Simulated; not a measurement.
**NaBH4, one structure, two calculations**

Cell: a computed structure from the Materials Project (it need not be an observed phase).

Space group P-42_1c (No. 114); a = 4.3191, c = 5.7569 Å.

| site | Wyckoff | site symmetry | x | y | z |
| --- | --- | --- | --- | --- | --- |
| Na | 2a | -4.. | 0.5000 | 0.5000 | 0.5000 |
| B | 2b | -4.. | 0.5000 | 0.5000 | 0.0000 |
| H | 8e | 1 | 0.2695 | 0.5190 | 0.8784 |

One atom of each set is listed.

First run. The numbers come from a DFT calculation (PBE, plane waves and PAW, scalar-relativistic, 420 eV cutoff, Γ-centred 7×7×5 k-points, Fermi–Dirac smearing 0.02 eV).

| site | V_zz (10²¹ V/m²) | η |
| --- | --- | --- |
| Na | -0.48 | 0.00 |
| H | 1.79 | 0.03 |

Second run. The same atoms and settings, except that the cutoff is 550 eV.

Problem. What does the second run give?

Solution. 

| site | V_zz | η | change of V_zz |
| --- | --- | --- | --- |
| Na | -0.48 | 0.00 | 0.00 |
| H | 1.78 | 0.03 | -0.01 |

No V_zz moves by more than 0.01. Sites with |V_zz| of 0.02 or less aren't listed.

The lattice is static: at room temperature BH₄ may turn and average the couplings of its hydrogen.

Time and hardware: of two timed runs behind this (inputs of 12 atoms), the shorter took 10 s of wall time and the longer 17 s, on one thread of Arm Neoverse V1. Launch command: `dft run input.yaml --threads 1 --pin off --max-ram 2560MiB --backend cpu --events-out ev --progress --plain --runs-dir out`. The hosts were shared, so the times are rough. The program was a development build.
